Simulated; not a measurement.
## MnI2: equation of state with PBEsol

The system is MnI2.

```
I Mn
1.0
     4.16000    0.00000    0.00000
    -2.08000    3.60267    0.00000
     0.00000    0.00000    6.82000
I Mn
2 1
Cartesian
  2.0800 1.2009 5.1150
  0.0000 2.4018 1.7050
  0.0000 0.0000 0.0000
```

```yaml
Program: an electronic-structure code
Task: equation of state
Functional: PBEsol
Potentials_or_basis: built-in PAW
Cutoff: 420 eV
Density_cutoff: 1680 eV
k_mesh: 6 × 6 × 4
Occupations: fermi-dirac, width 0.05 eV
Spin: collinear spin, ferromagnetic start
Starting_moments: "[0.0, 0.0, 4.0] μB"
```

- Equilibrium volume: 31.47 Å³/atom (rough: see the caveat)
- Bulk modulus at fixed shape and positions: 38 GPa (rough)

Energy against volume, from the lowest point:
| volume (Å³/atom) | energy (meV/atom) |
| --- | --- |
| 32.026 | 0.00 |
| 32.708 | 4.21 |
| 33.389 | 11.20 |
| 34.071 | 20.64 |
| 34.752 | 32.28 |
| 35.433 | 45.82 |
| 36.115 | 61.08 |

All runs of the series together: 54 s on 2 threads of Intel(R) Xeon(R) Platinum 8375C CPU @ 2.90GHz (Ice Lake) (shared host).

Caveat: the minimum lies near or beyond the end of the volumes run; the cell was scaled at fixed shape and fractional positions, which overstates the stiffness of a crystal with free parameters, most of all of layers and chains; this functional lacks dispersion, which binds the layers, so the pressure and a relaxed spacing across them are unreliable. Spin-orbit coupling is left out, which matters for the levels of I.
